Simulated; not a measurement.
# Fe2Si (I4/mmm): a series of runs

The runs below take Fe2Si through single point, with PBEsol.

All numbers are computed with an electronic-structure code; they aren't measurements. Logs are shortened: lines on timing, memory, paths and dates and some standing lists are left out, and cuts for length are marked.

## 1. The cell of the first run

It takes space group I4/mmm (No. 139, tetragonal). The conventional cell has a = 2.751 Å, b = 2.751 Å, c = 8.549 Å, α = 90.00°, β = 90.00°, γ = 90.00°. Around Fe (site symmetry 4mm) lie 4 Si at 2.38 Å and 4 Fe at 2.48 Å. Around Si (site symmetry 4/mmm) lie 8 Fe at 2.38 Å.

The cell comes from a database or a generator and needn't be the stable form of this composition.

## 2. Single point, PBEsol, collinear spin, ferromagnetic start, 10.78 Å³/atom (strain_z_fixed_volume = -0.04)

input.yaml

```yaml
crystal:
  lattice:
    - [-1.3752700986, 1.3752700986, 4.27446528]
    - [1.3752700986, -1.3752700986, 4.27446528]
    - [1.3752700986, 1.3752700986, -4.27446528]
  atoms:
    - { symbol: Fe, position: [0.660368, 0.660368, 0.0], spin: 3.0 }
    - { symbol: Fe, position: [0.339632, 0.339632, 0.0], spin: 3.0 }
    - { symbol: Si, position: [0.0, 0.0, 0.0] }
kpoints:
  mp_grid: { grid: [14, 14, 14] }
scf:
  occupations: { method: fermi_dirac, width: 0.05 }
hamiltonian:
  xc: pbesol
  pseudopotentials: { kind: all_electron, lapw: { basis_error: 0.002 } }
magnetization:
  spin_polarized: true
output:
  forces: true
  stress: true
  eigenvalues: true
```

Potentials or basis: all-electron LAPW, scalar-relativistic.

Started as:

```
dft run input.yaml --threads 4 --pin off --max-ram 12288MiB --backend cpu --events-out ev --progress --plain --runs-dir out
```

The program printed:

```text
Warning: RAYON_NUM_THREADS=4 ignored (pool sized by the plan → 4); use --threads N
LAPW: plane waves up to 8.666 Å⁻¹, error target 2.0e-3 eV per atom; small_component_spin mean_spin; Si in spheres of 1.141 Å, 12 of its electrons in bands, Dirac shells []; Fe in spheres of 1.238 Å, 16 of its electrons in bands, Dirac shells [] (how accurate: hamiltonian.pseudopotentials.lapw.basis_error, Limitations)
Engine: dft, aarch64-unknown-linux-gnu
Pseudopotentials: kind: all_electron
Pseudopotential: Fe, LAPW, valence charge 16, lapw/all_electron/scalar/gaussian/Fe, Koelling and Harmon's equation, gaussian nucleus
Pseudopotential: Si, LAPW, valence charge 12, lapw/all_electron/scalar/gaussian/Si, Koelling and Harmon's equation, gaussian nucleus
Functional definition: PBEsol
  exchange = pbesol_x
  correlation = pbesol_c
Crystal: 3 atoms, lattice volume = 32.338 Å³
Basis set: ecut = 286.1073424395636 eV, 375 PW (Γ), FFT grids on a1+a3, a2+a3, a3, exchange–correlation at level 2
Bands: 30, of which v1, the nominal top of the filled ones, is band 22 counted from 1 (21 counted from 0)
Symmetry: 16 space group operations
Space group: I4/mmm (ITA 139), of the structure as read, at distance tolerance 3.2e-5 Å
Magnetic group: BNS 139.531 (UNI 1191), of the structure as read, at distance tolerance 3.2e-5 Å
k-points: 244 of 2744
Non-local potential: Fe, projectors of the file, none
Non-local potential: Si, projectors of the file, none
Initial density: superposition of atomic densities (chi_scale 0.1, normalization cell)
Starting moments: Σ|m| = 6 μB on 2 of 3 sites
Initial wavefunctions: plane waves of lowest kinetic energy (no species holds an atomic orbital)
Functional: x = pbesol(κ = 0.804, μ = 0.12345679012345678), c = pbesol(β = 0.046)
iter 1 solved again at ethr=1.04e-3 eV; its pass at ethr=1.00e-1 eV (dr2=4.58e-1 eV) is discarded
SCF iter   1: F=—  HF=-77084.351339 eV  |F-HF|=—  |Δ(HF+E_count)|=         —  Δρ=6.09e-2 (↑5.24e-2 ↓6.09e-2)  dr2=4.57e-1  dr2_m=9.01e-1  M=3.087 μB ∫|m|=3.359 μB  β_m=0.30  ethr=1.04e-3  ⟨swp⟩=2.1  Hψ=102377  notcnv=0
Mixer restart at iter 1: flushing history
preconditioner: auto → Kerker (q_TF=auto, 2.872 Å⁻¹)  [metal: Δε(μ)=0.005 eV  Ē_g=8.745 eV  σ=0.050 eV  W_gap=0.03  n_scr=10 (ndim 8)  ℏωp=29.2 eV  f_vac=0.000  D(μ)=2.35/eV (n_scr^D=32)]
spin=Collinear: Kerker preconditioning applied to the charge; magnetization (m = ρ↑ − ρ↓) channel mixes plain (no charge-response kernel on spin).
SCF iter   2: F=—  HF=-77084.171396 eV  |F-HF|=—  |Δ(HF+E_count)|=   1.80e-1  Δρ=4.60e-2 (↑3.88e-2 ↓4.60e-2)  dr2=2.95e-1  dr2_m=5.02e-1  M=2.960 μB ∫|m|=3.252 μB  β_m=0.65  ethr=1.04e-3  ⟨swp⟩=2.0  Hψ=43332  notcnv=0
iter 3 solved again at ethr=4.04e-5 eV; its pass at ethr=6.71e-4 eV (dr2=1.78e-2 eV) is discarded
SCF iter   3: F=—  HF=-77083.988921 eV  |F-HF|=—  |Δ(HF+E_count)|=   1.82e-1  Δρ=6.84e-3 (↑6.84e-3 ↓2.87e-3)  dr2=1.78e-2  dr2_m=3.90e-3  M=2.438 μB ∫|m|=2.770 μB  β_m=0.54  ethr=4.04e-5  ⟨swp⟩=2.0  Hψ=73567  notcnv=0
SCF iter   4: F=—  HF=-77083.961161 eV  |F-HF|=—  |Δ(HF+E_count)|=         —  Δρ=1.49e-3 (↑1.43e-3 ↓1.49e-3)  dr2=1.40e-3  dr2_m=1.61e-4  M=2.512 μB ∫|m|=2.846 μB  β_m=0.76  ethr=4.04e-5  ⟨swp⟩=2.8  Hψ=43526  notcnv=0
the basis was enlarged: its passes take 595.0 KiB over the memory plan, 4 of 4 planned eigensolver slots
SCF iter   5: F=—  HF=-77083.963843 eV  |F-HF|=—  |Δ(HF+E_count)|=   2.68e-3  Δρ=1.04e-3 (↑1.04e-3 ↓8.62e-4)  dr2=4.47e-4  dr2_m=1.26e-4  M=2.496 μB ∫|m|=2.818 μB  β_m=0.88  ethr=3.17e-6  ⟨swp⟩=2.0  Hψ=39771  notcnv=0
SCF iter   6: F=—  HF=-77083.963511 eV  |F-HF|=—  |Δ(HF+E_count)|=   3.31e-4  Δρ=3.24e-4 (↑2.87e-4 ↓3.24e-4)  dr2=2.07e-4  dr2_m=1.54e-6  M=2.499 μB ∫|m|=2.815 μB  β_m=0.94  ethr=1.02e-6  ⟨swp⟩=2.5  Hψ=41197  notcnv=0
SCF iter   7: F=—  HF=-77083.963478 eV  |F-HF|=—  |Δ(HF+E_count)|=   3.37e-5  Δρ=7.68e-5 (↑7.68e-5 ↓4.65e-5)  dr2=9.28e-6  dr2_m=1.90e-7  M=2.495 μB ∫|m|=2.808 μB  β_m=0.91  ethr=4.70e-7  ⟨swp⟩=2.0  Hψ=39768  notcnv=0
SCF iter   8: F=—  HF=-77083.963474 eV  |F-HF|=—  |Δ(HF+E_count)|=   3.06e-6  Δρ=1.62e-5 (↑1.62e-5 ↓9.60e-6)  dr2=1.06e-7  dr2_m=3.30e-8  M=2.495 μB ∫|m|=2.808 μB  β_m=0.95  ethr=2.11e-8  ⟨swp⟩=2.0  Hψ=39766  notcnv=0
SCF iter   9: F=—  HF=-77083.963474 eV  |F-HF|=—  |Δ(HF+E_count)|=   3.40e-8  Δρ=4.14e-6 (↑4.14e-6 ↓2.31e-6)  dr2=1.76e-8  dr2_m=1.34e-9  M=2.495 μB ∫|m|=2.808 μB  β_m=0.97  ethr=2.40e-10  ⟨swp⟩=2.0  Hψ=39777  notcnv=0
SCF iter  10: F=-77083.963474 eV  HF=-77083.963474 eV  |F-HF|=3.35e-10  |Δ(HF+E_count)|=   7.35e-9  Δρ=5.99e-7 (↑5.05e-7 ↓5.99e-7)  dr2=2.96e-10  dr2_m=9.56e-12  M=2.495 μB ∫|m|=2.808 μB  ethr=4.01e-11  ⟨swp⟩=2.0  Hψ=39766  notcnv=0
SCF 1 converged in 10 iterations: F = -77083.963474 eV  dr2 = 2.96e-10
SCF converged after 10 iterations
Magnetization: 2.4953 μB (23.2476 up, 20.7524 down)
Absolute magnetization: 2.8083 μB (∫|ρ↑−ρ↓|)
Spin contamination: 0.0408 ħ² per cell (⟨S²⟩ above its minimum at these occupations)
Per-site moments (μB) at R_I (Å): [(1.3215332434118299, 1.2380770600164355), (1.3215332434118299, 1.2380770600164355), (-0.06728430727838308, 1.141483337419432)]
Free energy (F): -77083.963474 eV
Harris-Foulkes:  -77083.963474 eV  (|F-HF|=3.35e-10)
Internal energy: -77083.941799 eV  (E = F + TS)
E sigma→0 (E₀):  -77083.952637 eV
Entropy (-TS):   -0.021676 eV (-7.225 meV/atom)
Fermi energy:    18.848345 eV
--- Per-component energies (eV) ---
  E_band       = -1021.476036
  E_kinetic    = 78043.953214
  E_xc         = -3537.027007
  E_electrostatic = -151590.868006  (all electrons and nuclei)
  E_smearing   = -0.021676  (= −TS)
  E_closure    = 0.000000  (closes the sum)
  E_atoms      = -77057.609760  (free atoms, spherical and without spin; not in F)
  Σ components = -77083.963474   (vs F -77083.963474, Δ=0.00e0)
  Basis errors (estimates in eV, not in F): energy 4.2e-4 per atom: plane waves 3.5e-4 (1.8e-4 summed), levels above the bands 2.8e-87, relativity 1.7e-8, radial functions 7.6e-5, core shells 5.1e-9; eigenvalues (radial functions only) 2.2e-6; not estimated: angular momenta, meshes, grids; target (lapw.basis_error) 2.0e-3; muffin-tin radii Si 1.141 Å, Fe 1.238 Å
--- Forces (eV/Å), atoms counted from 1 ---
  atom   1  Fe     0.00000000     0.00000000     0.21644045
  atom   2  Fe     0.00000000    -0.00000000    -0.21644045
  atom   3  Si     0.00000000     0.00000000    -0.00000000
  max |Σ_I F_I| component: 1.11e-16 eV/Å
--- Stress (GPa, compression-positive) ---
       -8.980306      -0.000000       0.000000
       -0.000000      -8.980306       0.000000
        0.000000       0.000000      -4.797795
  P = ⅓ Tr σ = -7.5861 GPa (-75.861 kbar)
--- Band table (eV; the first three rows and the last of 488) ---
  k-point 0 ↑: bands = ["-115.0056", "-71.2986", "-71.2986", "-71.2656", "-68.3885", "-68.3202", "-34.6609", "-34.5945", "-34.5945", "-34.4731", "-34.4731", "-34.4364", "6.1006", "12.7920", "15.0506", "15.1303", "16.3079", "17.2130", "17.2130", "17.3505", "17.3505", "17.4911", "18.5246", "18.5858", "19.5229", "25.9157", "25.9157", "26.7364", "29.5918", "29.5918"]
  k-point 1 ↑: bands = ["-115.0055", "-71.2988", "-71.2988", "-71.2656", "-68.3860", "-68.3209", "-34.6609", "-34.6001", "-34.5976", "-34.4801", "-34.4760", "-34.4334", "6.2981", "12.9489", "15.1038", "15.1910", "16.0542", "16.9074", "17.1717", "17.1766", "17.5044", "17.6119", "18.4409", "18.9169", "19.6444", "24.6635", "25.1765", "28.4398", "28.9464", "29.0222"]
  k-point 2 ↑: bands = ["-115.0054", "-71.2994", "-71.2993", "-71.2654", "-68.3792", "-68.3230", "-34.6619", "-34.6158", "-34.6032", "-34.4985", "-34.4843", "-34.4282", "6.8779", "13.3889", "15.2096", "15.3687", "15.5135", "16.4352", "17.0315", "17.0672", "17.4046", "17.7756", "18.2348", "19.6688", "20.0285", "23.5076", "23.8526", "27.5241", "28.0174", "30.9079"]
  k-point 243 ↓: bands = ["-115.0216", "-71.3172", "-71.3172", "-71.2876", "-66.8593", "-66.7980", "-33.1251", "-33.1251", "-33.1061", "-32.9865", "-32.9865", "-32.9832", "6.9012", "10.7001", "15.6396", "15.6626", "17.5445", "17.5445", "18.0544", "18.9007", "19.6264", "19.6264", "19.8072", "20.1610", "23.9334", "24.1737", "24.1737", "26.7354", "29.7676", "33.2078"]
```

Run time: 51 s. Hardware: 4 threads of Arm Neoverse V1, shared host; peak memory 1.3 GiB.

What came out:

```yaml
Free_energy: -77083.9635 eV
Pressure: -7.6 GPa
Largest_force: 0.216 eV/Å
Band_gap_on_the_k_mesh: none (metal or under the smearing width)
Net_moment: 2.50 μB per cell
Absolute_moment: 2.81 μB per cell
Site_moments: Fe +1.32; Si -0.07 μB
```

## 3. Single point, PBEsol, collinear spin, ferromagnetic start, 10.78 Å³/atom (strain_z_fixed_volume = -0.02)

Edit input.yaml of step 2 so:

```diff
@@ -2,5 +2,5 @@
   lattice:
-    - [-1.3752700986, 1.3752700986, 4.27446528]
-    - [1.3752700986, -1.3752700986, 4.27446528]
-    - [1.3752700986, 1.3752700986, -4.27446528]
+    - [-1.3611643913, 1.3611643913, 4.36351664]
+    - [1.3611643913, -1.3611643913, 4.36351664]
+    - [1.3611643913, 1.3611643913, -4.36351664]
   atoms:
```

Potentials or basis: all-electron LAPW, scalar-relativistic.

Started as:

```
dft run input.yaml --threads 4 --pin off --max-ram 12288MiB --backend cpu --events-out ev --progress --plain --runs-dir out
```

Wall time 48 s (4 threads of Arm Neoverse V1, shared host); peak memory 1.3 GiB.

Results (log left out):

```
Free energy            : -77083.9776 eV
Pressure               : -8.3 GPa
Largest force          : 0.138 eV/Å
Band gap on the k mesh : none (metal or under the smearing width)
Net moment             : 2.40 μB per cell
Absolute moment        : 2.70 μB per cell
Site moments           : Fe +1.27; Si -0.06 μB
```
